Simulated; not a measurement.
## ³⁹K NMR of the central transition in K3AsSe4

Cell: a computed structure from the Materials Project (it need not be an observed phase), taken as it stands.

Space group Pnma (No. 62); a = 9.4898, b = 10.9881, c = 9.9091 Å.

| site | Wyckoff | site symmetry | x | y | z |
| --- | --- | --- | --- | --- | --- |
| K1 | 4c | .m. | 0.6402 | 0.2500 | 0.4191 |
| K5 | 8d | 1 | 0.5682 | 0.9548 | 0.1948 |
| As | 4c | .m. | 0.7224 | 0.2500 | 0.9762 |
| Se17 | 8d | 1 | 0.8498 | 0.4246 | 0.0288 |
| Se25 | 4c | .m. | 0.6758 | 0.2500 | 0.7463 |
| Se29 | 4c | .m. | 0.5085 | 0.2500 | 0.0943 |

One atom of each set is listed.

Level of theory: DFT, r2SCAN, plane waves and PAW, scalar-relativistic, 500 eV cutoff, Γ-centred 3×3×3 k-points, Fermi–Dirac smearing 0.02 eV.

³⁹K has I = 3/2 and Q = 60.30 mb (Pyykkö 2018); at 35.2 T its Larmor frequency is ν₀ = 70.0 MHz. Only the quadrupole interaction is simulated: positions count from each site's isotropic chemical shift, and J coupling is left out, as are shift anisotropy and dipolar coupling, which fast spinning averages.

The K sites: K1 (4 atoms; 7 Se at 3.26–3.74 Å; also 2 K at 3.99 Å); K5 (8 atoms; 7 Se at 3.28–3.71 Å; also 1 K at 3.99 Å).

Fitted components of the simulated spectrum:

```
component  |C_Q| (MHz)     η
        A         1.40  0.35
        B         2.09  0.80
```

Q: Which site most likely gives which component?

A: By the calculation, A is K1, B is K5. Like point charges on the first shell alone (each adding as 1/d³) would give the same order.

Run time: the run behind this (32 atoms in its input) took 18 min of wall time on one thread of Arm Neoverse V2. The command was `dft run input.yaml --threads 1 --pin off --max-ram 3072MiB --backend cpu --events-out ev --progress --plain --runs-dir out`. The host was shared, so the time is rough. The program was a development build.
